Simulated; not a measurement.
Start of a relaxation, 1 SiF4 a cell, flat, over a top N site (AlN, P6_3mc (No. 186), (1 0 0) face):

```
CELL_PARAMETERS angstrom
6.21883 0.00000 0.00000
0.00000 9.95757 0.00000
0.00000 0.00000 26.09618
ATOMIC_POSITIONS crystal
Al 0.50000 0.99922 0.30656
Al 0.50000 0.49922 0.30656
Al 0.00000 0.99922 0.30656
Al 0.00000 0.49922 0.30656
N 0.50000 0.30828 0.30656
N 0.50000 0.80828 0.30656
N 0.00000 0.30828 0.30656
N 0.00000 0.80828 0.30656
Al 0.75000 0.24922 0.34095
Al 0.75000 0.74922 0.34095
Al 0.25000 0.24922 0.34095
Al 0.25000 0.74922 0.34095
N 0.75000 0.05828 0.34095
N 0.75000 0.55828 0.34095
N 0.25000 0.05828 0.34095
N 0.25000 0.55828 0.34095
Al 0.75000 0.99922 0.40975
Al 0.75000 0.49922 0.40975
Al 0.25000 0.99922 0.40975
Al 0.25000 0.49922 0.40975
N 0.75000 0.30828 0.40975
N 0.75000 0.80828 0.40975
N 0.25000 0.30828 0.40975
N 0.25000 0.80828 0.40975
Al 0.00000 0.24827 0.44230
Al 0.00000 0.74827 0.44230
Al 0.50000 0.24827 0.44230
Al 0.50000 0.74827 0.44230
N 0.00000 0.05810 0.44315
N 0.00000 0.55810 0.44315
N 0.50000 0.05810 0.44315
N 0.50000 0.55810 0.44315
Al 0.00000 0.00219 0.51551
Al 0.00000 0.50219 0.51551
Al 0.50000 0.00219 0.51551
Al 0.50000 0.50219 0.51551
N 0.00000 0.31133 0.51301
N 0.00000 0.81133 0.51301
N 0.50000 0.31133 0.51301
N 0.50000 0.81133 0.51301
Al 0.25000 0.23636 0.53733
Al 0.25000 0.73636 0.53733
Al 0.75000 0.23636 0.53733
Al 0.75000 0.73636 0.53733
N 0.25000 0.05995 0.54554
N 0.25000 0.55995 0.54554
N 0.75000 0.05995 0.54554
N 0.75000 0.55995 0.54554
Si 0.80892 0.43659 0.66726
F 0.75000 0.55995 0.63253
F 0.61140 0.39979 0.70200
F 0.00645 0.47339 0.70200
F 0.86785 0.31322 0.63253
```

The calculation used an electronic-structure code, DFT PBE+D3(BJ), scalar-relativistic, plane waves, PAW. Plane waves to 420 eV, a k mesh through Γ of 3×2×1 on the computed 53-atom cell and Gaussian smearing (0.05 eV); no spin polarisation. A dipole correction removes the field between periodic images along c.

Atoms 1, 2, 3, 4, 5, 6, 7, 8, 9, 10, 11, 12, 13, 14, 15, 16, 17, 18, 19, 20, 21, 22, 23, 24 (counted from 1) are held. The cell is fixed. Force threshold 0.04 eV/Å.

**Question.** Where does it end?

**Answer.** The energy falls by 3.633 eV in 38 steps, to:

```yaml
crystal:
  lattice:
    - [6.21883, 0.00000, 0.00000]
    - [0.00000, 9.95757, 0.00000]
    - [0.00000, 0.00000, 26.09618]
  atoms:
    - { symbol: Al, position: [0.50000, 0.99922, 0.30656] }
    - { symbol: Al, position: [0.50000, 0.49922, 0.30656] }
    - { symbol: Al, position: [0.00000, 0.99922, 0.30656] }
    - { symbol: Al, position: [0.00000, 0.49922, 0.30656] }
    - { symbol: N, position: [0.50000, 0.30828, 0.30656] }
    - { symbol: N, position: [0.50000, 0.80828, 0.30656] }
    - { symbol: N, position: [0.00000, 0.30828, 0.30656] }
    - { symbol: N, position: [0.00000, 0.80828, 0.30656] }
    - { symbol: Al, position: [0.75000, 0.24922, 0.34095] }
    - { symbol: Al, position: [0.75000, 0.74922, 0.34095] }
    - { symbol: Al, position: [0.25000, 0.24922, 0.34095] }
    - { symbol: Al, position: [0.25000, 0.74922, 0.34095] }
    - { symbol: N, position: [0.75000, 0.05828, 0.34095] }
    - { symbol: N, position: [0.75000, 0.55828, 0.34095] }
    - { symbol: N, position: [0.25000, 0.05828, 0.34095] }
    - { symbol: N, position: [0.25000, 0.55828, 0.34095] }
    - { symbol: Al, position: [0.75000, 0.99922, 0.40975] }
    - { symbol: Al, position: [0.75000, 0.49922, 0.40975] }
    - { symbol: Al, position: [0.25000, 0.99922, 0.40975] }
    - { symbol: Al, position: [0.25000, 0.49922, 0.40975] }
    - { symbol: N, position: [0.75000, 0.30828, 0.40975] }
    - { symbol: N, position: [0.75000, 0.80828, 0.40975] }
    - { symbol: N, position: [0.25000, 0.30828, 0.40975] }
    - { symbol: N, position: [0.25000, 0.80828, 0.40975] }
    - { symbol: Al, position: [0.99863, 0.24741, 0.44287] }
    - { symbol: Al, position: [0.99852, 0.75116, 0.44329] }
    - { symbol: Al, position: [0.50138, 0.24740, 0.44287] }
    - { symbol: Al, position: [0.50148, 0.75119, 0.44329] }
    - { symbol: N, position: [0.00010, 0.05761, 0.44279] }
    - { symbol: N, position: [0.99798, 0.55956, 0.44346] }
    - { symbol: N, position: [0.49990, 0.05760, 0.44279] }
    - { symbol: N, position: [0.50203, 0.55958, 0.44345] }
    - { symbol: Al, position: [0.99883, 0.00252, 0.51511] }
    - { symbol: Al, position: [0.00845, 0.50126, 0.51277] }
    - { symbol: Al, position: [0.50120, 0.00248, 0.51511] }
    - { symbol: Al, position: [0.49162, 0.50133, 0.51274] }
    - { symbol: N, position: [0.99800, 0.31223, 0.51308] }
    - { symbol: N, position: [0.99730, 0.80962, 0.51351] }
    - { symbol: N, position: [0.50198, 0.31226, 0.51307] }
    - { symbol: N, position: [0.50276, 0.80961, 0.51350] }
    - { symbol: Al, position: [0.24999, 0.23673, 0.53686] }
    - { symbol: Al, position: [0.25005, 0.74022, 0.53813] }
    - { symbol: Al, position: [0.74995, 0.23874, 0.54325] }
    - { symbol: Al, position: [0.75004, 0.75705, 0.54803] }
    - { symbol: N, position: [0.25002, 0.06041, 0.54427] }
    - { symbol: N, position: [0.25006, 0.56216, 0.54470] }
    - { symbol: N, position: [0.75001, 0.06003, 0.54454] }
    - { symbol: N, position: [0.75001, 0.55928, 0.54807] }
    - { symbol: Si, position: [0.74985, 0.51430, 0.61091] }
    - { symbol: F, position: [0.74968, 0.76022, 0.61367] }
    - { symbol: F, position: [0.54054, 0.53062, 0.64447] }
    - { symbol: F, position: [0.95902, 0.53085, 0.64449] }
    - { symbol: F, position: [0.74998, 0.34019, 0.60646] }
```

The end is the local minimum or symmetric point that this start leads to. The slab is only 6.3 Å thick, so the energy isn't converged with thickness.

Cost: 1 run of about 28 core-minutes, on AMD EPYC 9R45 (Zen 5) (shared hosts).